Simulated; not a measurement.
# Random displacements in Hf$_{2}$N$_{2}$O

Level of theory: DFT r2SCAN, scalar-relativistic, plane waves, PAW. Settings: plane waves to 500 eV, k-mesh 6×6×6 (Γ-centred), Gaussian smearing 0.05 eV. Spin–orbit coupling is left out, which matters for the heavy elements here. No spin polarisation. Energies are free energies at this smearing, counted from the undisturbed cell; pressure is positive in compression.

Zero of the scan (relaxed at this level; it needn't be the usual structure):

```yaml
crystal:
  lattice:
    - [4.67432, -2.75344, 0.00479]
    - [4.67432, 2.75344, 0.00479]
    - [-3.20542, 0.00000, 4.87421]
  atoms:
    - { symbol: Hf, position: [0.67093, 0.13389, 0.42761] }
    - { symbol: Hf, position: [0.84931, 0.37126, 0.07069] }
    - { symbol: Hf, position: [0.13389, 0.67093, 0.92761] }
    - { symbol: Hf, position: [0.37126, 0.84931, 0.57069] }
    - { symbol: N, position: [0.04185, 0.94768, 0.73559] }
    - { symbol: N, position: [0.94768, 0.04185, 0.23559] }
    - { symbol: N, position: [0.54598, 0.74584, 0.25275] }
    - { symbol: N, position: [0.74584, 0.54598, 0.75275] }
    - { symbol: O, position: [0.25140, 0.44187, 0.26337] }
    - { symbol: O, position: [0.44187, 0.25140, 0.76337] }
```

The atoms are displaced (Å, in the unstrained cell):

| atom | ux | uy | uz |
| --- | --- | --- | --- |
| Hf1 | 0.114 | 0.178 | -0.205 |
| Hf2 | 0.324 | 0.007 | 0.005 |
| Hf3 | 0.104 | -0.122 | 0.005 |
| Hf4 | -0.069 | 0.073 | 0.240 |
| N5 | -0.178 | -0.153 | -0.112 |
| N6 | -0.204 | -0.065 | 0.240 |
| N7 | -0.089 | -0.289 | -0.064 |
| N8 | -0.039 | 0.104 | 0.031 |
| O9 | 0.031 | 0.323 | 0.029 |
| O10 | 0.007 | -0.057 | -0.168 |

Strain (Voigt, engineering shear): (0.0529, -0.0212, -0.0253, -0.0616, -0.0018, -0.0148).

Q: What are the energy change, the stress and the forces?

A: ΔE = 529.8 meV/atom; stress (xx, yy, zz, yz, xz, xy; compression positive) (10.10, 20.07, 12.09, 5.47, 0.56, -3.21) GPa; gap on the mesh 2.25 eV.
| atom | Fx (eV/Å) | Fy | Fz |
| --- | --- | --- | --- |
| Hf1 | -3.82 | 0.59 | 3.19 |
| Hf2 | -5.74 | -1.58 | -4.83 |
| Hf3 | -1.18 | 0.14 | 1.72 |
| Hf4 | 0.60 | 1.51 | -3.16 |
| N5 | 1.72 | 2.25 | 1.47 |
| N6 | 4.61 | -2.00 | -3.02 |
| N7 | -1.45 | 5.60 | 2.17 |
| N8 | 0.49 | -2.06 | -0.46 |
| O9 | 4.34 | -5.25 | 2.24 |
| O10 | 0.43 | 0.81 | 0.69 |

Cost: 1 run of about 3.9 core-minutes, on Intel Xeon Processor @ 2.70GHz (shared hosts).